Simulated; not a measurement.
# Hf3Ge (I4/mmm): reference runs

How does Hf3Ge come out in PBE? The cell is run as given and disturbed, and energy against volume gives the equilibrium volume and stiffness.

Program: an electronic-structure code. These are calculated values, not measurements. Logs are shortened: lines on timing, memory, paths and dates and some standing lists are left out, and cuts for length are marked.

### 1 The crystal as given

Symmetry: I4/mmm, No. 139, tetragonal system. Conventional cell: a = 4.188 Å, b = 4.188 Å, c = 9.276 Å, α = 90.00°, β = 90.00°, γ = 90.00°. Around Hf (site symmetry 4/mmm) lie 4 Ge at 2.96 Å and 8 Hf at 3.12 Å. Hf (site symmetry -4m2) has 8 Hf at 2.96 to 3.12 Å and 4 Ge at 3.12 Å as nearest neighbours. Around Ge (site symmetry 4/mmm) lie 12 Hf at 2.96 to 3.12 Å.

The cell comes from a database or a generator and needn't be the stable form of this composition.

### 2 Single point, PBE

Input file input.yaml:

```yaml
crystal:
  lattice:
    - [-2.093974, 2.093974, 4.63807]
    - [2.093974, -2.093974, 4.63807]
    - [2.093974, 2.093974, -4.63807]
  atoms:
    - { symbol: Hf, position: [0.5, 0.5, 0.0] }
    - { symbol: Hf, position: [0.25, 0.75, 0.5] }
    - { symbol: Hf, position: [0.75, 0.25, 0.5] }
    - { symbol: Ge, position: [0.0, 0.0, 0.0] }
hamiltonian:
  xc: pbe
  pseudopotentials: { kind: paw }
kpoints:
  mp_grid: { grid: [9, 9, 9] }
scf:
  occupations: { method: fermi_dirac, width: 0.05 }
output:
  forces: true
  stress: true
  eigenvalues: true
  write_density: true
  write_potential: true
  elf: true
  volumetric_format: npy
```

Potentials or basis: built-in PAW.

Started as:

```
dft run input.yaml --threads 2 --pin off --max-ram 5120MiB --backend cpu --events-out ev --progress --plain --runs-dir out
```

The log of the run:

```text
Warning: RAYON_NUM_THREADS=2 ignored (pool sized by the plan → 2); use --threads N
Engine: dft, x86_64-unknown-linux-gnu
Pseudopotentials: kind: paw
Pseudopotential: Hf, paw, valence charge 26, recommended cutoff 420 eV (normal), Hf.paw
Pseudopotential: Ge, paw, valence charge 14, recommended cutoff 420 eV (normal), Ge.paw
Functional definition: PBE
  parameter kappa = 0.804
  parameter beta = 0.06672455060314922
  exchange = pbe_x(kappa = kappa, mu = beta*pi^2/3)
  correlation = pbe_c(beta = beta)
Crystal: 4 atoms, lattice volume = 81.347 Å³
Basis set: ecut = 420 eV, 1555 PW (Γ), exchange–correlation on 80×80×80 points (8 copies of the dense FFT grid, shifted against one another)
Bands: 56, of which v1, the nominal top of the filled ones, is band 46 counted from 1 (45 counted from 0)
Symmetry: 16 space group operations
Space group: I4/mmm (ITA 139), of the structure as read, at distance tolerance 4.3e-5 Å
k-points: 75 of 729
Non-local potential: Hf, projectors of the file, l = 0: 3, l = 1: 2, l = 2: 2, l = 3: 3
Non-local potential: Ge, projectors of the file, l = 0: 2, l = 1: 2, l = 2: 3, l = 3: 1
PAW form: soft (Blöchl's): semilocal exchange-correlation on the pseudo side does not see the compensation charge
PAW one-centre angular grid: Hf, 590 points (default); XC on 64 Gauss nodes
PAW one-centre angular grid: Ge, 590 points (default); XC on 64 Gauss nodes
Initial density: superposition of atomic densities (neutral atoms: chi_scale 0, normalization atom), corrected by the library's trained network
Initial wavefunctions: pseudopotential atomic-orbital guess
Functional: x = pbe(κ = 0.804, μ = 0.2195149727645171), c = pbe(β = 0.06672455060314922)
SCF iter   1: F=—  HF=-51460.072808 eV  |F-HF|=—  |Δ(HF+E_count)|=         —  Δρ=4.41e-3  dr2=1.18e-2  ethr=1.77e-3  ⟨swp⟩=5.2  Hψ=12477  notcnv=0  defer=64
preconditioner: auto → Kerker (q_TF=auto, 2.785 Å⁻¹)  [metal: Δε(μ)=0.005 eV  Ē_g=18.344 eV  σ=0.050 eV  W_gap=0.03  n_scr=32 (ndim 8)  ℏωp=38.2 eV  f_vac=0.000  D(μ)=2.21/eV (n_scr^D=14)]
SCF iter   2: F=—  HF=-51460.072871 eV  |F-HF|=—  |Δ(HF+E_count)|=   6.25e-5  Δρ=2.70e-3  dr2=4.03e-3  ethr=1.28e-5  ⟨swp⟩=2.0  Hψ=5446  notcnv=0  defer=104
SCF iter   3: F=—  HF=-51460.073140 eV  |F-HF|=—  |Δ(HF+E_count)|=   2.70e-4  Δρ=5.98e-4  dr2=2.77e-4  ethr=4.39e-6  ⟨swp⟩=2.0  Hψ=6178  notcnv=0  defer=104
SCF iter   4: F=—  HF=-51460.072945 eV  |F-HF|=—  |Δ(HF+E_count)|=   1.95e-4  Δρ=3.01e-4  dr2=8.02e-5  ethr=3.01e-7  ⟨swp⟩=2.0  Hψ=7464  notcnv=0  defer=104
SCF iter   5: F=—  HF=-51460.072941 eV  |F-HF|=—  |Δ(HF+E_count)|=   3.99e-6  Δρ=1.04e-4  dr2=7.17e-6  ethr=8.72e-8  ⟨swp⟩=2.0  Hψ=6681  notcnv=0  defer=104
SCF iter   6: F=—  HF=-51460.072938 eV  |F-HF|=—  |Δ(HF+E_count)|=   2.73e-6  Δρ=4.60e-5  dr2=1.46e-6  ethr=7.79e-9  ⟨swp⟩=2.0  Hψ=6678  notcnv=0  defer=104
SCF iter   7: F=—  HF=-51460.072939 eV  |F-HF|=—  |Δ(HF+E_count)|=   3.74e-7  Δρ=1.65e-5  dr2=2.67e-7  ethr=1.58e-9  ⟨swp⟩=2.0  Hψ=7509  notcnv=0  defer=104
SCF iter   8: F=—  HF=-51460.072939 eV  |F-HF|=—  |Δ(HF+E_count)|=   4.55e-8  Δρ=9.21e-6  dr2=6.92e-8  ethr=1.09e-10  ⟨swp⟩=13.7  Hψ=38005  notcnv=0
SCF iter   9: F=-51460.072939 eV  HF=-51460.072939 eV  |F-HF|=3.53e-9  |Δ(HF+E_count)|=   1.11e-7  Δρ=3.30e-6  dr2=1.26e-8  ethr=7.53e-11  ⟨swp⟩=9.1  Hψ=29217  notcnv=0
SCF 1 converged in 9 iterations: F = -51460.072939 eV  dr2 = 1.26e-8
SCF converged after 9 iterations
Free energy (F): -51460.072939 eV
Harris-Foulkes:  -51460.072939 eV  (|F-HF|=3.53e-9)
Internal energy: -51460.053332 eV  (E = F + TS)
E sigma→0 (E₀):  -51460.063136 eV
Entropy (-TS):   -0.019606 eV (-4.902 meV/atom)
Fermi energy:    19.136788 eV
--- Per-component energies (eV) ---
  E_band       = 48.249607
  E_kinetic    = 1387.161794
  E_local      = -17347.600315  (includes V_loc(G=0)·N_el)
  E_nonlocal   = -3314.014398
  E_hartree    = 8118.552262
  E_xc         = -977.223177
  E_vxc        = -865.255551  (∫ρ·V_xc dr)
  E_paw        = -22804.572111  (= ΣΔE_a)
  E_vpaw       = 3950.857689  (= ΣTr[D̂ρ^β])
  E_aug_tail   = 0.000327  (compensation charges beyond the density's cutoff)
  E_ewald      = -16522.357714
  E_smearing   = -0.019606  (= −TS)
  E_closure    = -0.000000  (closes the sum)
  Σ components = -51460.072939   (vs F -51460.072939, Δ=0.00e0)
--- Forces (eV/Å), atoms counted from 1 ---
  atom   1  Hf     0.00000000     0.00000000     0.00000000
  atom   2  Hf     0.00000000     0.00000000     0.00000000
  atom   3  Hf     0.00000000     0.00000000     0.00000000
  atom   4  Ge     0.00000000     0.00000000     0.00000000
  max |Σ_I F_I| component: 5.55e-17 eV/Å
--- Stress (GPa, compression-positive) ---
        0.027909       0.000000      -0.000000
        0.000000       0.027909      -0.000000
       -0.000000       0.000000       0.215570
  P = ⅓ Tr σ = 0.0905 GPa (0.905 kbar)
--- Band table (eV; the first three rows and the last of 75) ---
  k-point 0: bands = ["-42.8811", "-42.6628", "-42.5727", "-11.7865", "-11.6637", "-11.6637", "-11.6191", "-11.6191", "-11.3317", "-11.0884", "-10.9160", "-10.9160", "-5.2824", "-5.2743", "-5.2689", "-5.2689", "-5.2679", "7.0724", "7.0724", "7.1480", "7.1569", "7.1905", "7.1905", "7.1996", "7.3489", "7.3567", "7.3567", "7.3691", "7.3818", "7.3867", "7.3867", "7.3882", "7.4165", "7.4356", "7.4356", "7.4455", "7.4484", "7.4484", "8.8467", "14.9969", "15.7927", "16.9281", "16.9281", "17.5594", "18.2378", "18.6654", "19.3905", "19.5993", "19.5993", "21.3278", "21.4578", "23.0620", "23.0620", "23.1863", "23.2032", "23.2032"]
  k-point 1: bands = ["-42.8803", "-42.6580", "-42.5782", "-11.7825", "-11.6883", "-11.6674", "-11.6186", "-11.5342", "-11.3180", "-11.0950", "-11.0148", "-10.9090", "-5.2810", "-5.2733", "-5.2692", "-5.2688", "-5.2673", "7.0719", "7.0727", "7.1483", "7.1571", "7.1894", "7.1903", "7.2000", "7.3511", "7.3567", "7.3624", "7.3735", "7.3831", "7.3850", "7.3859", "7.3885", "7.4146", "7.4289", "7.4380", "7.4393", "7.4414", "7.4518", "9.0725", "15.1148", "15.9378", "16.1444", "16.7953", "17.8228", "18.5059", "18.6041", "19.0187", "19.6596", "20.1895", "21.1718", "21.7773", "22.4481", "22.9480", "23.1046", "23.3959", "24.7008"]
  k-point 2: bands = ["-42.8783", "-42.6455", "-42.5923", "-11.7944", "-11.7439", "-11.6756", "-11.5879", "-11.3144", "-11.2893", "-11.2583", "-11.1187", "-10.8915", "-5.2797", "-5.2713", "-5.2700", "-5.2685", "-5.2658", "7.0717", "7.0735", "7.1492", "7.1573", "7.1875", "7.1896", "7.2009", "7.3550", "7.3568", "7.3728", "7.3764", "7.3791", "7.3846", "7.3921", "7.3954", "7.4096", "7.4126", "7.4145", "7.4326", "7.4505", "7.4615", "9.6459", "14.4354", "16.2267", "16.4168", "16.6214", "17.9128", "18.1291", "18.4458", "19.4471", "19.5009", "20.8209", "21.2713", "21.5952", "22.3765", "22.5956", "23.2532", "23.2671", "24.6579"]
  k-point 74: bands = ["-42.8756", "-42.6656", "-42.5756", "-11.7982", "-11.7919", "-11.5317", "-11.4542", "-11.4369", "-11.3917", "-11.3281", "-10.9512", "-10.9434", "-5.2815", "-5.2737", "-5.2702", "-5.2702", "-5.2696", "7.0722", "7.0735", "7.1532", "7.1602", "7.1914", "7.1921", "7.2007", "7.3458", "7.3583", "7.3588", "7.3782", "7.3813", "7.3859", "7.3861", "7.3899", "7.4137", "7.4343", "7.4352", "7.4432", "7.4446", "7.4449", "9.7949", "13.2592", "15.7357", "16.4652", "17.4209", "17.4921", "18.1145", "18.1172", "18.5510", "19.2101", "20.8926", "21.4943", "22.5681", "22.7367", "23.1475", "23.5049", "24.3555", "24.7883"]
```

Wall time 23 s (2 threads of Intel Xeon at 2.50GHz (Skylake/Cascade Lake), shared host); peak memory 0.59 GiB.

What came out:

| Property | Result |
| --- | --- |
| Free energy | -51460.0729 eV |
| Pressure | 0.1 GPa |
| Band gap on the k mesh | none (metal or under the smearing width) |

Stress tensor (GPa, compression positive):
```
0.03 0.00 0.00
0.00 0.03 0.00
0.00 0.00 0.22
```

Levels at points of the mesh, in eV from the Fermi level:
| k point | band 44 | band 45 | band 46 | band 47 | band 48 | band 49 |
| --- | --- | --- | --- | --- | --- | --- |
| (0.00, 0.00, 0.00) | -1.58 | -0.90 | -0.47 | 0.25 | 0.46 | 0.46 |

Spin-orbit coupling is left out, which matters for the levels of Hf.

### 3 Single point, PBE (atoms moved at random, drawn with an rms of 0.05 Å)

Input file input.yaml:

```yaml
crystal:
  lattice:
    - [-2.093974, 2.093974, 4.63807]
    - [2.093974, -2.093974, 4.63807]
    - [2.093974, 2.093974, -4.63807]
  atoms:
    - { symbol: Hf, position: [0.506919, 0.494061, -0.002129] }
    - { symbol: Hf, position: [0.251178, 0.752505, 0.50371] }
    - { symbol: Hf, position: [0.739778, 0.239117, 0.484203] }
    - { symbol: Ge, position: [-0.013564, -0.010649, -0.00147] }
hamiltonian:
  xc: pbe
  pseudopotentials: { kind: paw }
kpoints:
  mp_grid: { grid: [9, 9, 9] }
scf:
  occupations: { method: fermi_dirac, width: 0.05 }
output:
  forces: true
  stress: true
  eigenvalues: true
```

Potentials or basis: built-in PAW.

Started as:

```
dft run input.yaml --threads 2 --pin off --max-ram 5120MiB --backend cpu --events-out ev --progress --plain --runs-dir out
```

The log of the run:

```text
Warning: RAYON_NUM_THREADS=2 ignored (pool sized by the plan → 2); use --threads N
[... 1 set-up line as earlier in the session ...]
[... 69 lines left out ...]
  k-point 1: bands = ["-42.8814", "-42.6583", "-42.5773", "-11.7871", "-11.6903", "-11.6698", "-11.6166", "-11.5435", "-11.3161", "-11.0963", "-11.0088", "-10.9109", "-5.2835", "-5.2769", "-5.2731", "-5.2725", "-5.2698", "7.0715", "7.0723", "7.1472", "7.1560", "7.1878", "7.1889", "7.1984", "7.3514", "7.3572", "7.3622", "7.3737", "7.3837", "7.3844", "7.3875", "7.3890", "7.4153", "7.4291", "7.4359", "7.4409", "7.4423", "7.4515", "9.0696", "15.1116", "15.8680", "16.1937", "16.7893", "17.8213", "18.5092", "18.6109", "19.0147", "19.6529", "20.1972", "21.1734", "21.7806", "22.4042", "22.9274", "23.0696", "23.4806", "24.7400"]
  k-point 2: bands = ["-42.8794", "-42.6459", "-42.5914", "-11.7990", "-11.7446", "-11.6771", "-11.5873", "-11.3610", "-11.2883", "-11.2173", "-11.1179", "-10.8932", "-5.2823", "-5.2749", "-5.2736", "-5.2724", "-5.2683", "7.0713", "7.0730", "7.1481", "7.1562", "7.1861", "7.1880", "7.1993", "7.3554", "7.3572", "7.3717", "7.3776", "7.3794", "7.3850", "7.3928", "7.3960", "7.4101", "7.4129", "7.4144", "7.4332", "7.4507", "7.4614", "9.6413", "14.4324", "16.1680", "16.4693", "16.6101", "17.9186", "18.1364", "18.4467", "19.3816", "19.5624", "20.8086", "21.2672", "21.6098", "22.3363", "22.6059", "23.0964", "23.4112", "24.6604"]
  k-point 364: bands = ["-42.8780", "-42.6375", "-42.6010", "-11.7839", "-11.7583", "-11.7387", "-11.4884", "-11.4169", "-11.3054", "-11.1818", "-11.1323", "-10.9017", "-5.2817", "-5.2744", "-5.2740", "-5.2727", "-5.2679", "7.0705", "7.0744", "7.1493", "7.1565", "7.1850", "7.1886", "7.1999", "7.3564", "7.3576", "7.3687", "7.3745", "7.3834", "7.3913", "7.3947", "7.4005", "7.4033", "7.4066", "7.4076", "7.4278", "7.4566", "7.4664", "10.0825", "14.1610", "15.7957", "16.0944", "17.1893", "17.6512", "17.9397", "18.7921", "19.4282", "19.8701", "20.8433", "21.2320", "21.8807", "22.0383", "22.7971", "22.9062", "23.4342", "24.1855"]
```

It took 1.9 min on 2 threads of Intel Xeon at 2.50GHz (Skylake/Cascade Lake), shared host; peak memory 1.3 GiB.

Results:

```yaml
Free_energy: -51460.0266 eV
Pressure: 0.3 GPa
Largest_force: 0.585 eV/Å
Band_gap_on_the_k_mesh: none (metal or under the smearing width)
```

Forces on the atoms (eV/Å):
```
Hf   0.230 -0.289 -0.274
Hf  -0.465 -0.266 -0.121
Hf   0.409  0.418  0.024
Ge  -0.174  0.137  0.371
```

Stress tensor (GPa, compression positive):
```
 0.48  0.04  0.23
 0.04 -0.02 -0.21
 0.23 -0.21  0.52
```

Levels at points of the mesh, in eV from the Fermi level:
```
           k point  band 43  band 44  band 45  band 46  band 47  band 48  band 49  band 50
(0.00, 0.00, 0.00)    -2.21    -1.57    -0.88    -0.47     0.24     0.46     0.50     2.19
```

The run has no spin-orbit coupling, so splittings on Hf are missing.

### 4 Single point, PBE, 19.12 Å³/atom (volume scaled by 0.94)

Input file input.yaml:

```yaml
crystal:
  lattice:
    - [-2.0512278424, 2.0512278424, 4.5433889433]
    - [2.0512278424, -2.0512278424, 4.5433889433]
    - [2.0512278424, 2.0512278424, -4.5433889433]
  atoms:
    - { symbol: Hf, position: [0.5, 0.5, 0.0] }
    - { symbol: Hf, position: [0.25, 0.75, 0.5] }
    - { symbol: Hf, position: [0.75, 0.25, 0.5] }
    - { symbol: Ge, position: [0.0, 0.0, 0.0] }
hamiltonian:
  xc: pbe
  pseudopotentials: { kind: paw }
kpoints:
  mp_grid: { grid: [9, 9, 9] }
scf:
  occupations: { method: fermi_dirac, width: 0.05 }
output:
  forces: true
  stress: true
  eigenvalues: true
```

Started as:

```
dft run input.yaml --threads 2 --pin off --max-ram 5120MiB --backend cpu --events-out ev --progress --plain --runs-dir out
```

Wall time 14 s (2 threads of Intel Xeon at 2.50GHz (Skylake/Cascade Lake), shared host); peak memory 0.58 GiB.

Results (log left out):

```
Free energy            : -51459.9560 eV
Pressure               : 8.0 GPa
Band gap on the k mesh : none (metal or under the smearing width)
```

### 5 Single point, PBE, 19.52 Å³/atom (volume scaled by 0.96)

input.yaml, as its differences from that of step 4:

```diff
@@ -2,5 +2,5 @@
   lattice:
-    - [-2.0512278424, 2.0512278424, 4.5433889433]
-    - [2.0512278424, -2.0512278424, 4.5433889433]
-    - [2.0512278424, 2.0512278424, -4.5433889433]
+    - [-2.0656735849, 2.0656735849, 4.5753856942]
+    - [2.0656735849, -2.0656735849, 4.5753856942]
+    - [2.0656735849, 2.0656735849, -4.5753856942]
   atoms:
```

Started as:

```
dft run input.yaml --threads 2 --pin off --max-ram 5120MiB --backend cpu --events-out ev --progress --plain --runs-dir out
```

Run time: 12 s. Hardware: 2 threads of Intel Xeon at 2.50GHz (Skylake/Cascade Lake), shared host; peak memory 0.59 GiB.

It converged, with:

```yaml
Free_energy: -51460.0221 eV
Pressure: 5.1 GPa
Band_gap_on_the_k_mesh: none (metal or under the smearing width)
```

(Continued in part 2 of 2.)
